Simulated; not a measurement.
**MnSe: the effect of functional**

MnSe:

```xyz
2
Lattice="0.0000 2.6973 2.6973 2.6973 0.0000 2.6973 2.6973 2.6973 0.0000" Properties=species:S:1:pos:R:3 pbc="T T T"
Se    2.6973    2.6973    2.6973
Mn    0.0000    0.0000    0.0000
```

The cell is a database's computed one.

The cell isn't the ideal one: volume scaled by 0.96.

Alike in all runs:

| Quantity | Value |
| --- | --- |
| Program | unnamed code |
| Task | single point |
| Potentials or basis | all-electron LAPW, scalar-relativistic |
| Cutoff | 240 eV (chosen from the basis error) |
| Basis error allowed | 0.001 eV/atom |
| k mesh | 8 × 8 × 8 |
| Occupations | fermi-dirac, width 0.05 eV |
| Spin | collinear spin, ferromagnetic start |
| Starting moments | [0.0, 4.0] μB |

One run gave: pressure -7.4 GPa; moment 4.59 μB. Which functional did it use?
A. LDA
B. r2SCAN
C. PBEsol

A.

```csv
functional,pressure (GPa),moment (μB)
LDA,-7.4,4.59
PBEsol,-4.0,4.66
r2SCAN,3.0,4.96
```

Caveats: a cell with one magnetic atom can't hold antiferromagnetic order, which such compounds often take.

Wall times with 2 atoms in the input: LDA single point, 8.7 s; PBEsol single point, 9.8 s; r2SCAN single point, 26 s. They ran on 2 threads of Intel Xeon Platinum 8259CL (Skylake/Cascade Lake). The times give a sense of scale, and aren't a controlled comparison. The hosts were shared, and the program was a development build.
